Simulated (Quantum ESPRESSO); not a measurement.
The system is ZnO.

```
Zn O
1.0
    -0.07796    2.16006    2.18026
     2.15978   -0.11036    2.21267
     2.12371    2.15640   -0.07429
Zn O
1 1
Cartesian
  2.0369 4.2341 2.1113
  2.1116 2.1854 2.1540
```

The cell comes from a database or a generator and needn't be the stable form of this composition.

Below is the output of Quantum ESPRESSO 7.5 for this cell. Logs are shortened: lines on timing, memory, paths and dates and some standing lists are left out, and cuts for length are marked.

```text
This program is part of the open-source Quantum ESPRESSO suite
     for quantum simulation of materials; please cite
         "P. Giannozzi et al., J. Phys.:Condens. Matter 21 395502 (2009);
         "P. Giannozzi et al., J. Phys.:Condens. Matter 29 465901 (2017);
         "P. Giannozzi et al., J. Chem. Phys. 152 154105 (2020);
     in publications or presentations arising from this work. More details at

     file O.pbe-n-kjpaw_psl.0.1.UPF: wavefunction(s)  2P renormalized

     G-vector sticks info
     --------------------
     sticks:   dense  smooth     PW     G-vecs:    dense   smooth      PW
     Sum        1055     527    171                22661     8021    1525

     Using Slab Decomposition

     bravais-lattice index     =            0
     lattice parameter (alat)  =       5.8016  a.u.
     unit-cell volume          =     145.3145 (a.u.)^3
     number of atoms/cell      =            2
     number of atomic types    =            2
     number of electrons       =        26.00
     number of Kohn-Sham states=           20
     kinetic-energy cutoff     =      55.0000  Ry
     charge density cutoff     =     440.0000  Ry
     scf convergence threshold =      4.0E-10
     mixing beta               =       0.5000
     number of iterations used =            8  plain     mixing
     Exchange-correlation= SLA  PW   PBX  PBC
                           (   1   4   3   4   0   0   0)

     celldm(1)=   5.801637  celldm(2)=   0.000000  celldm(3)=   0.000000
     celldm(4)=   0.000000  celldm(5)=   0.000000  celldm(6)=   0.000000

     crystal axes: (cart. coord. in units of alat)
               a(1) = (  -0.025392   0.703580   0.710162 )
               a(2) = (   0.703488  -0.035947   0.720717 )
               a(3) = (   0.691741   0.702388  -0.024199 )

     reciprocal axes: (cart. coord. in units 2 pi/alat)
               b(1) = ( -0.679106  0.692840  0.697429 )
               b(2) = (  0.693192 -0.659325  0.678000 )
               b(3) = (  0.715736  0.695955 -0.663914 )

     PseudoPot. # 1 for Zn read from file:
     Zn_pbe_v1.uspp.F.UPF
     Pseudo is Ultrasoft, Zval = 20.0
     Generated by new atomic code, or converted to UPF format
     Using radial grid of  943 points,  6 beta functions with:
                l(1) =   0
                l(2) =   0
                l(3) =   1
                l(4) =   1
                l(5) =   2
                l(6) =   2
     Q(r) pseudized with  8 coefficients,  rinner =    1.100   1.100   1.100
                                                       1.100   1.100

     PseudoPot. # 2 for O  read from file:
     O.pbe-n-kjpaw_psl.0.1.UPF
     Pseudo is Projector augmented-wave + core cor, Zval =  6.0
     Generated using "atomic" code by A. Dal Corso  v.5.0.99 svn rev. 10869
     Shape of augmentation charge: BESSEL
     Using radial grid of 1095 points,  4 beta functions with:
                l(1) =   0
                l(2) =   0
                l(3) =   1
                l(4) =   1
     Q(r) pseudized with 0 coefficients

     atomic species   valence    mass     pseudopotential
     Zn               20.00    65.38000     Zn( 1.00)
     O                 6.00    15.99900     O ( 1.00)

     No symmetry found

   Cartesian axes

     site n.     atom                  positions (alat units)
         1        Zn     tau(   1) = (   0.6634563   1.3791414   0.6876976  )
         2        O      tau(   2) = (   0.6878110   0.7118372   0.7016049  )

     number of k points=   504  Fermi-Dirac smearing, width (Ry)=  0.0037

     Number of k-points >= 100: set verbosity='high' to print them.

     Dense  grid:    22661 G-vectors     FFT dimensions: (  40,  40,  40)

     Smooth grid:     8021 G-vectors     FFT dimensions: (  27,  27,  27)

     Check: negative core charge=   -0.000001

     Initial potential from superposition of free atoms

     starting charge      25.9999, renormalised to      26.0000
     Starting wfcs are   17 randomized atomic wfcs +    3 random wfcs

     Self-consistent Calculation

     iteration #  1     ecut=    55.00 Ry     beta= 0.50
     Davidson diagonalization with overlap
     ethr =  1.00E-02,  avg # of iterations =  4.4

     total energy              =    -503.10188567 Ry
     estimated scf accuracy    <       0.41070116 Ry

     iteration #  2     ecut=    55.00 Ry     beta= 0.50
     Davidson diagonalization with overlap
     ethr =  1.58E-03,  avg # of iterations =  2.0

     total energy              =    -503.22068833 Ry
     estimated scf accuracy    <       0.20084035 Ry

     iteration #  3     ecut=    55.00 Ry     beta= 0.50
     Davidson diagonalization with overlap
     ethr =  7.72E-04,  avg # of iterations =  1.9
[... 29 lines left out ...]
     total energy              =    -503.25851872 Ry
     estimated scf accuracy    <       0.00000003 Ry

     iteration #  8     ecut=    55.00 Ry     beta= 0.50
     Davidson diagonalization with overlap
     ethr =  1.13E-10,  avg # of iterations =  2.0

     total energy              =    -503.25851874 Ry
     estimated scf accuracy    <       0.00000001 Ry

     iteration #  9     ecut=    55.00 Ry     beta= 0.50
     Davidson diagonalization with overlap
     ethr =  4.27E-11,  avg # of iterations =  1.9

     End of self-consistent calculation

     Number of k-points >= 100: set verbosity='high' to print the bands.

     the Fermi energy is    10.5623 ev

!    total energy              =    -503.25851874 Ry
     estimated scf accuracy    <          7.4E-11 Ry
     smearing contrib. (-TS)   =      -0.00000445 Ry
     internal energy E=F+TS    =    -503.25851429 Ry

     The total energy is F=E-TS. E is the sum of the following terms:
     one-electron contribution =    -371.78038458 Ry
     hartree contribution      =     198.24691692 Ry
     xc contribution           =     -49.70274705 Ry
     ewald contribution        =    -270.49907740 Ry
     one-center paw contrib.   =      -9.52322218 Ry

     convergence has been achieved in   9 iterations

     Forces acting on atoms (cartesian axes, Ry/au):

     atom    1 type  1   force =     0.00047302    0.00961759   -0.00016540
     atom    2 type  2   force =    -0.00047302   -0.00961759    0.00016540

     Total force =     0.013620     Total SCF correction =     0.000035

     Computing stress (Cartesian axis) and pressure

          total   stress  (Ry/bohr**3)                   (kbar)     P=      -67.83
  -0.00055769   0.00027126   0.00008239          -82.04       39.90       12.12
   0.00027126  -0.00022049   0.00023494           39.90      -32.44       34.56
   0.00008239   0.00023494  -0.00060517           12.12       34.56      -89.02

=------------------------------------------------------------------------------=
   JOB DONE.
=------------------------------------------------------------------------------=
```

What input gives this log?

Single point with PBE, no spin polarisation. The files as run (others can give the same):

pw.in
```
&CONTROL
  calculation = 'scf'
  prefix = 'pwscf'
  outdir = './tmp'
  pseudo_dir = './pseudo'
  tprnfor = .true.
  tstress = .true.
  disk_io = 'nowf'
/
&SYSTEM
  ibrav = 0
  nat = 2
  ntyp = 2
  ecutwfc = 55
  ecutrho = 440
  nbnd = 20
  occupations = 'smearing'
  smearing = 'fd'
  degauss = 0.00367493
/
&ELECTRONS
  conv_thr = 4d-10
  electron_maxstep = 120
  mixing_beta = 0.5
/
ATOMIC_SPECIES
Zn    65.3800 Zn_pbe_v1.uspp.F.UPF
O     15.9990 O.pbe-n-kjpaw_psl.0.1.UPF
CELL_PARAMETERS angstrom
  -0.0779554800    2.1600576500    2.1802640100
   2.1597757900   -0.1103616900    2.2126702200
   2.1237086700    2.1563967300   -0.0742945600
ATOMIC_POSITIONS crystal
Zn     0.9845877400    0.0168589400    0.9781076000
O      0.5154122600    0.4831410600    0.5218924000
K_POINTS automatic
10 10 10 0 0 0
```

Potentials or basis: SSSP 1.3 efficiency PBE.
Launch:
```console
$ OMP_NUM_THREADS=1 pw.x -in pw.in > pw.out
```

Timing: the PBE single point behind this (2 atoms in its input) took 2.4 min of wall time on one thread of Intel Xeon Platinum 8259CL (Skylake/Cascade Lake). The host was shared with other jobs.
